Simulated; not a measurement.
**Strain response of NbRu**

The calculation used DFT PBEsol, scalar-relativistic, plane waves, PAW. Run with 420 eV cutoff, 18×18×16 k-mesh, Gaussian smearing of 0.10 eV, no spin polarisation.

Reference structure (relaxed):

```xyz
2
Lattice="3.0255 0.0000 0.0000 0.0000 3.0255 0.0000 0.0000 0.0000 3.3822" Properties=species:S:1:pos:R:3 pbc="T T T"
Nb    0.0000    0.0000    0.0000
Ru    1.5127    1.5127    1.6911
```

Deformation: uniaxial strain along c, with the lengths of a and b and the atoms relaxed and the angles held, all within the symmetry that the strain leaves. Energies are extrapolated to zero smearing. On this cell's mesh the reference holds a stress of up to 0.34 GPa.

```
strain (%)  ΔE (meV/atom) a (Å) b (Å) c (Å)
      -3.0            6.8  3.061  3.061  3.281
      -2.0            2.6  3.049  3.049  3.315
      -1.0            0.4  3.037  3.037  3.348
      +0.0            0.0  3.025  3.025  3.382
      +1.0            1.3  3.014  3.014  3.416
      +2.0            4.1  3.002  3.002  3.450
      +3.0            7.9  2.990  2.990  3.484
```

Q: What stiffness (1/V) d²E/dε² at zero strain does a cubic fit over all points give?

A: A cubic fit gives (1/V) d²E/dε² = 168 GPa at zero strain (Young's modulus along this axis, angles held).

Q: How does the free axis a answer a small strain?

A: Between the innermost points its strain is -0.39 times the applied one.

Wall-clock times with 2 atoms in the input, where recorded: PBEsol single point, 16 s on one thread of Arm Neoverse V2; PBEsol cell relaxation (6 runs), 68 to 88 s each on one thread of Arm Neoverse V1. The times give a sense of scale, and aren't a controlled comparison. The hosts were shared with other jobs. The program was a development build.
